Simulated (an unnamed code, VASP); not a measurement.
## CdS (P6_3mc) in two plane-wave programs

Aim: how closely do two programs agree when they are given the same cell, functional and k mesh? The cell is taken from a series of runs on this material, whose earlier steps may have relaxed, scaled, displaced or heated it; both programs get it as it stands.

Method: plane waves, with VASP 6.6.1 beside it; PBEsol, in the unnamed code.

## Step 1: Starting point

It takes space group P6_3mc (No. 186, hexagonal). Conventional cell: a = 4.169 Å, b = 4.169 Å, c = 6.780 Å, α = 90.00°, β = 90.00°, γ = 120.00°. Nearest to Cd lie 4 S at 2.55 Å. S has 4 Cd at 2.55 Å nearest. Farther neighbours and most contacts between anions are not listed.

## Step 2: unnamed code: relaxation of cell and atoms, PBEsol

The unnamed code runs on its PAW soft_1 files.

The relaxed volume is the usual yardstick between codes: in a stiff, nearly cubic crystal its relative difference is about their pressure difference at one cell divided by the bulk modulus.

File input.yaml:

```yaml
crystal:
  lattice:
    - [4.1688381, 0.0, 0.0]
    - [-2.084419, 3.6103197, 0.0]
    - [0.0, 0.0, 6.7796174]
  atoms:
    - { symbol: Cd, position: [0.66666667, 0.33333333, 0.50022437] }
    - { symbol: Cd, position: [0.33333333, 0.66666667, 0.00022437] }
    - { symbol: S, position: [0.66666667, 0.33333333, 0.87677563] }
    - { symbol: S, position: [0.33333333, 0.66666667, 0.37677563] }
basis:
  ecutwfc: 420
  xc_grid: 2
hamiltonian:
  xc: pbesol
  pseudopotentials: { kind: paw, paw: { folder: soft_1 }, xc_functional: pbe }
kpoints:
  mp_grid: { grid: [7, 7, 4] }
scf:
  occupations: { method: fermi_dirac, width: 0.01 }
  max_iter: 150
output:
  forces: true
  stress: true
relax:
  f_tol: 0.01
  max_steps: 60
  cell: {}
checkpoint:
  write: "../pbesol.run"
  compress: false
  write_wavefunctions: false
  write_every: 100000
```

On the command line:

```bash
$ dft run input.yaml --threads 4 --pin off --max-ram 15073MiB --backend cpu --events-out ev --progress --plain --runs-dir out
```

Numbers of over 12 decimals in the logs are rounded to 6 here.

Output:

```text
Engine: dft, x86_64-unknown-linux-gnu
Pseudopotentials: kind: paw
Pseudopotential: Cd, paw, valence charge 20, recommended cutoff 420 eV (normal), soft_1/Cd.paw
Pseudopotential: S, paw, valence charge 6, recommended cutoff 420 eV (normal), soft_1/S.paw
Functional definition: PBEsol
  exchange = pbesol_x
  correlation = pbesol_c
Crystal: 4 atoms, lattice volume = 102.039 Å³
Basis set: ecut = 420 eV, 1985 PW (Γ), exchange–correlation on 60×60×96 points (8 copies of the dense FFT grid, shifted against one another)
Bands: 32, of which v1, the nominal top of the filled ones, is band 26 counted from 1 (25 counted from 0)
Symmetry: 12 space group operations
Space group: P63mc (ITA 186), of the structure as read, at distance tolerance 4.7e-5 Å
k-points: 24 of 196 (time reversal used)
Non-local potential: Cd, projectors of the file, l = 0: 3, l = 1: 2, l = 2: 2, l = 3: 1
Non-local potential: S, projectors of the file, l = 0: 2, l = 1: 2, l = 2: 1
PAW form: soft (Blöchl's): semilocal exchange-correlation on the pseudo side does not see the compensation charge
PAW frozen core: Cd, regenerated for the run's functional, and the local potential with it (the file was generated under x = pbe(κ = 0.804, μ = 0.219515), c = pbe(β = 0.066725))
PAW frozen core: S, regenerated for the run's functional, and the local potential with it (the file was generated under x = pbe(κ = 0.804, μ = 0.219515), c = pbe(β = 0.066725))
PAW one-centre angular grid: Cd, 590 points (default); XC on 64 Gauss nodes
PAW one-centre angular grid: S, 110 points (default); XC on 64 Gauss nodes
Initial density: superposition of atomic densities (chi_scale 0.1, normalization cell, long waves kept (reshape's long-wave potential 0.00 eV rms))
Initial wavefunctions: pseudopotential atomic-orbital guess
Functional: x = pbesol(κ = 0.804, μ = 0.123457), c = pbesol(β = 0.046)
SCF iter   1: F=—  HF=-18140.674139 eV  |F-HF|=—  |Δ(HF+E_count)|=         —  Δρ=2.53e-2  dr2=5.00e-1  ethr=3.10e-3  ⟨swp⟩=7.0  Hψ=3406  notcnv=0
preconditioner: auto → Resta (q_TF=auto, 2.438 Å⁻¹)  ε∞=4.6  [insulator: Δε(μ)=1.197 eV  Ē_g=11.653 eV  σ=0.010 eV  W_gap=1.00  n_scr=22 (ndim 8)  ℏωp=22.1 eV  f_vac=0.080  D(μ)=0.00/eV (n_scr^D=0)  ε∞_Penn≈4.6]
SCF iter   2: F=—  HF=-18140.575530 eV  |F-HF|=—  |Δ(HF+E_count)|=   9.86e-2  Δρ=1.27e-2  dr2=1.28e-1  ethr=9.61e-4  ⟨swp⟩=2.8  Hψ=1377  notcnv=0  defer=40
SCF iter   3: F=—  HF=-18140.564050 eV  |F-HF|=—  |Δ(HF+E_count)|=   1.15e-2  Δρ=4.03e-3  dr2=1.52e-2  ethr=2.46e-4  ⟨swp⟩=2.0  Hψ=884  notcnv=0  defer=40
SCF iter   4: F=—  HF=-18140.564356 eV  |F-HF|=—  |Δ(HF+E_count)|=   3.06e-4  Δρ=8.43e-4  dr2=8.66e-4  ethr=2.92e-5  ⟨swp⟩=2.3  Hψ=1208  notcnv=0  defer=40
SCF iter   5: F=—  HF=-18140.565298 eV  |F-HF|=—  |Δ(HF+E_count)|=   9.42e-4  Δρ=3.07e-4  dr2=1.54e-4  ethr=1.67e-6  ⟨swp⟩=2.1  Hψ=1022  notcnv=0  defer=40
SCF iter   6: F=—  HF=-18140.565560 eV  |F-HF|=—  |Δ(HF+E_count)|=   2.61e-4  Δρ=7.03e-5  dr2=5.39e-6  ethr=2.97e-7  ⟨swp⟩=2.0  Hψ=1246  notcnv=0  defer=40
SCF iter   7: F=—  HF=-18140.565589 eV  |F-HF|=—  |Δ(HF+E_count)|=   2.97e-5  Δρ=1.23e-5  dr2=2.26e-7  ethr=1.04e-8  ⟨swp⟩=2.0  Hψ=1173  notcnv=0  defer=40
SCF iter   8: F=-18140.565590 eV  HF=-18140.565590 eV  |F-HF|=2.72e-8  |Δ(HF+E_count)|=   4.87e-7  Δρ=3.39e-6  dr2=1.69e-8  ethr=1.92e-10  ⟨swp⟩=5.0  Hψ=2663  notcnv=0
SCF 1 converged in 8 iterations: F = -18140.565590 eV  dr2 = 1.69e-8
  greatest PAW one-centre occupation: 1.000 electrons in one spin orbital (limit 2), on the Cd atom at site 1 (counted from 0), in its partial waves of l = 0
relax step   1: F+E_penalty+E_count = -18140.56558980 eV  Δ(F+E_penalty+E_count) = +0.000e0 eV  max|allowed force component| = 4.843e-3 eV/Å  Δτ_max = 0.0000 Å  P = -1.809 GPa  Ω = 102.039 Å³  (8 SCF iters, dr2 threshold 1.00e-7 eV, accepted)
[...]
relax step   2: F+E_penalty+E_count = -18140.58453127 eV  Δ(F+E_penalty+E_count) = -1.894e-2 eV  max|allowed force component| = 9.863e-4 eV/Å  Δτ_max = 0.0005 Å  P = +0.121 GPa  Ω = 98.652 Å³  energy of the carried Pulay correction = +4.465e-4 eV  (5 SCF iters, dr2 threshold 4.00e-7 eV, accepted)
[...]
relax step   3: F+E_penalty+E_count = -18140.58458172 eV  Δ(F+E_penalty+E_count) = -5.045e-5 eV  max|allowed force component| = 2.464e-4 eV/Å  Δτ_max = 0.0003 Å  P = -0.008 GPa  Ω = 98.858 Å³  energy of the carried Pulay correction = +4.189e-4 eV  (4 SCF iters, dr2 threshold 5.63e-8 eV, accepted)
[...]
relax step   4: F+E_penalty+E_count = -18140.58415908 eV  Δ(F+E_penalty+E_count) = +4.226e-4 eV  max|allowed force component| = 2.497e-4 eV/Å  Δτ_max = 0.0000 Å  P = -0.007 GPa  Ω = 98.858 Å³  stress off target by 9.88e-3 GPa  SCF on the basis re-selected at this cell (its energy is not comparable with the rows above)  (6 SCF iters)
basis re-selected at this cell: Δ(F+E_penalty+E_count) = +4.226e-4 eV, ΔP = +0.000 GPa vs the last step (what re-selecting the basis moved, of the pressure what is left beyond the Pulay correction that the steps carried, after the strain that the cell walked since its last selection, with what the two solves' SCF thresholds leave and, on support functions, any second-order correction that the steps lacked; it is no measure of the basis error at this ecutwfc). The dense FFT grid was sized anew with the basis: this SCF ran on 30×30×45 points, the steps before it on 30×30×48, so part of this shift can come from that change (see relax.cell in the input reference). [rest of the remark cut]
SCF converged after 6 iterations
Free energy (F): -18140.584159 eV
Harris-Foulkes:  -18140.584159 eV  (|F-HF|=1.46e-11)
Internal energy: -18140.584159 eV  (E = F + TS)
E sigma→0 (E₀):  -18140.584159 eV
Fermi energy:    7.403337 eV
--- Per-component energies (eV) ---
  E_band       = -1015.716916
  E_kinetic    = 1091.695202
  E_local      = -8078.115835  (includes V_loc(G=0)·N_el)
  E_nonlocal   = 315.468614
  E_hartree    = 3671.492063
  E_xc         = -486.860389
  E_vxc        = -556.308146  (∫ρ·V_xc dr)
  E_paw        = -9243.317182  (= ΣΔE_a)
  E_vpaw       = -1131.441690  (= ΣTr[D̂ρ^β])
  E_aug_tail   = 0.000657  (compensation charges beyond the density's cutoff)
  E_ewald      = -5411.755110
  E_core_change = 0.807820  (= ΣΔE_core)
  E_smearing   = -0.000000  (= −TS)
  E_closure    = -0.000000  (closes the sum)
  Σ components = -18140.584159   (vs F -18140.584159, Δ=0.00e0)
--- Forces (eV/Å), atoms counted from 1 ---
  atom   1  Cd    -0.00000000    -0.00000000     0.00024969
  atom   2  Cd     0.00000000     0.00000000     0.00024969
  atom   3  S     -0.00000000    -0.00000000    -0.00024969
  atom   4  S      0.00000000     0.00000000    -0.00024969
  max |Σ_I F_I| component: 2.88e-9 eV/Å
--- Stress (GPa, compression-positive) ---
       -0.009878       0.000000       0.000000
        0.000000      -0.009878       0.000000
        0.000000       0.000000      -0.002694
  P = ⅓ Tr σ = -0.0075 GPa (-0.075 kbar)
--- Relaxed structure (3 steps of the walk, 3 accepted, 1 SCFs on fresh bases) ---
  F+E_penalty+E_count = -18140.58415908 eV   max|allowed force component| = 2.497e-4 eV/Å   (the final SCF, on the basis selected at the relaxed cell)
  cell:  # Å, volume = 98.8583 Å³
    - [4.124792, -2.8562509544088148e-8, 0]
    - [-2.062396, 3.572174, 0]
    - [0, 0, 6.709322]
  atoms:
    - { symbol: Cd, position: [0.666667, 0.333333, 0.500193] }
    - { symbol: Cd, position: [0.333333, 0.666667, 0.000193119] }
    - { symbol: S, position: [0.666667, 0.333333, 0.876807] }
    - { symbol: S, position: [0.333333, 0.666667, 0.376807] }
```

Run time: 8.4 s. Hardware: 4 threads of Intel Xeon Platinum 8488C (Sapphire Rapids), shared host; peak memory 0.44 GiB.

In the SCF lines HF is the Harris–Foulkes energy and dr2 the Hartree energy of the density residual, in eV; the loop may stop once dr2 is under the threshold and the program's other checks hold. Hψ counts applications of the Hamiltonian.

## Step 3: VASP: relaxation of cell and atoms, PBEsol

The same cell, functional, mesh and smearing now go to VASP, with its own data sets.

Lines of VASP's logs that name or quote its potential files are left out.

File INCAR:

```
ALGO = Normal
EDIFF = 1E-6
EDIFFG = -0.01
ENCUT = 600
GGA = PS
IBRION = 2
ISIF = 3
ISMEAR = -1
LASPH = T
LCHARG = F
LREAL = F
LWAVE = F
NELM = 80
NSW = 80
PREC = Accurate
SIGMA = 0.01
```

File POSCAR:

```
CdS
1.0
    4.1688381000      0.0000000000      0.0000000000
   -2.0844190000      3.6103197000      0.0000000000
    0.0000000000      0.0000000000      6.7796174000
Cd S
2 2
Direct
    0.6666666700      0.3333333300      0.5002243700
    0.3333333300      0.6666666700      0.0002243700
    0.6666666700      0.3333333300      0.8767756300
    0.3333333300      0.6666666700      0.3767756300
```

File KPOINTS:

```
k-points
0
Gamma
  7 7 4
```

PAW data sets: Cd and S (PBE family, release 64).

On the command line:

```bash
$ mpirun -np 1 vasp_std > vasp.out
```

Output:

```text
[banner, memory and clock lines left out]
POSCAR found type information on POSCAR CdS
 POSCAR found :  2 types and       4 ions
|                                                                             |
|                                                                             |
|     You enforced a specific xc type in the INCAR file but a different       |
|     [... a line on the potential file left out ...]
|     I HOPE YOU KNOW WHAT YOU ARE DOING!                                     |
|                                                                             |

 LDA part: xc-table for (Slater+PW92), standard interpolation
 POSCAR, INCAR and KPOINTS ok, starting setup
 FFT: planning ... GRIDC
 FFT: planning ... GRID_SOFT
 FFT: planning ... GRID
 WAVECAR not read
 entering main loop
N       E                     dE             d eps       ncg     rms          rms(c)
DAV:   1     0.263015671066E+03    0.26302E+03   -0.18933E+04  1056   0.167E+03
DAV:   2     0.130319930489E+01   -0.26171E+03   -0.25558E+03  1146   0.375E+02
DAV:   3    -0.144310159940E+02   -0.15734E+02   -0.15655E+02  1260   0.898E+01
DAV:   4    -0.146194481120E+02   -0.18843E+00   -0.18825E+00  1218   0.991E+00
DAV:   5    -0.146225871058E+02   -0.31390E-02   -0.31388E-02  1302   0.123E+00    0.103E+01
DAV:   6    -0.136485854750E+02    0.97400E+00   -0.24427E+00  1390   0.175E+01    0.822E+00
DAV:   7    -0.136298821901E+02    0.18703E-01   -0.72392E-01  1224   0.511E+00    0.380E+00
DAV:   8    -0.136238667166E+02    0.60155E-02   -0.11485E-01  1286   0.371E+00    0.501E-01
DAV:   9    -0.136213308676E+02    0.25358E-02   -0.23624E-02  1340   0.199E+00    0.141E-01
DAV:  10    -0.136213464404E+02   -0.15573E-04   -0.16158E-03  1270   0.439E-01    0.918E-02
DAV:  11    -0.136213722370E+02   -0.25797E-04   -0.10642E-04  1248   0.734E-02    0.933E-02
DAV:  12    -0.136213817749E+02   -0.95379E-05   -0.12380E-05  1260   0.206E-02    0.639E-02
DAV:  13    -0.136214367586E+02   -0.54984E-04   -0.66222E-05  1110   0.449E-02    0.453E-02
DAV:  14    -0.136214353084E+02    0.14502E-05   -0.22893E-06   932   0.208E-02    0.348E-02
DAV:  15    -0.136214330409E+02    0.22675E-05   -0.15164E-05  1152   0.175E-02    0.213E-02
DAV:  16    -0.136214329545E+02    0.86392E-07   -0.46051E-07   594   0.545E-03
   1 F= -.13621433E+02 E0= -.13621433E+02  d E =-.136214E+02
       N       E                     dE             d eps       ncg     rms          rms(c)
DAV:   1    -0.140397103064E+02   -0.41828E+00   -0.87629E+00  1122   0.329E+01    0.457E+00
DAV:   2    -0.136704552230E+02    0.36926E+00   -0.10612E+00  1128   0.140E+01    0.153E+00
DAV:   3    -0.136366209856E+02    0.33834E-01   -0.12714E-01  1110   0.315E+00    0.131E+00
DAV:   4    -0.136337981836E+02    0.28228E-02   -0.68886E-03  1068   0.907E-01    0.340E-01
DAV:   5    -0.136327509750E+02    0.10472E-02   -0.38145E-03  1302   0.739E-01    0.161E-01
DAV:   6    -0.136327997659E+02   -0.48791E-04   -0.43381E-04  1104   0.186E-01    0.384E-02
DAV:   7    -0.136327984368E+02    0.13291E-05   -0.56976E-06  1278   0.246E-02    0.246E-02
DAV:   8    -0.136327975625E+02    0.87429E-06   -0.44365E-06  1042   0.102E-02
   2 F= -.13632798E+02 E0= -.13632798E+02  d E =-.113646E-01
       N       E                     dE             d eps       ncg     rms          rms(c)
DAV:   1    -0.136567044026E+02   -0.23906E-01   -0.49673E-01  1116   0.802E+00    0.115E+00
DAV:   2    -0.136365067733E+02    0.20198E-01   -0.54923E-02  1122   0.314E+00    0.405E-01
DAV:   3    -0.136344477683E+02    0.20590E-02   -0.63825E-03  1152   0.745E-01    0.350E-01
DAV:   4    -0.136341706540E+02    0.27711E-03   -0.36206E-04  1062   0.169E-01    0.758E-02
DAV:   5    -0.136341042439E+02    0.66410E-04   -0.23499E-04  1284   0.187E-01    0.211E-02
DAV:   6    -0.136341045694E+02   -0.32547E-06   -0.22589E-05  1104   0.467E-02    0.893E-03
DAV:   7    -0.136341045561E+02    0.13273E-07   -0.23213E-07   576   0.375E-03
   3 F= -.13634105E+02 E0= -.13634105E+02  d E =-.126716E-01
[... lines that VASP prints between these steps are left out, but for these:]
 reached required accuracy - stopping structural energy minimisation
```

(Continued in part 2 of 2.)

[Lines on the potential files, build, host, timing and source positions are cut from VASP's logs without a mark.]

[Logs are printed without paths, hosts, clocks, repeated set-up lines and the standing remarks that a program may print on its own settings, such as how far it seeks lower states.]

[Hosts, paths, dates, database ids (printed as entryN), source tags and the programs' standing remarks are cut or masked in the printed files.]

[VASP runs that did not converge can be left out without a line of their own.]
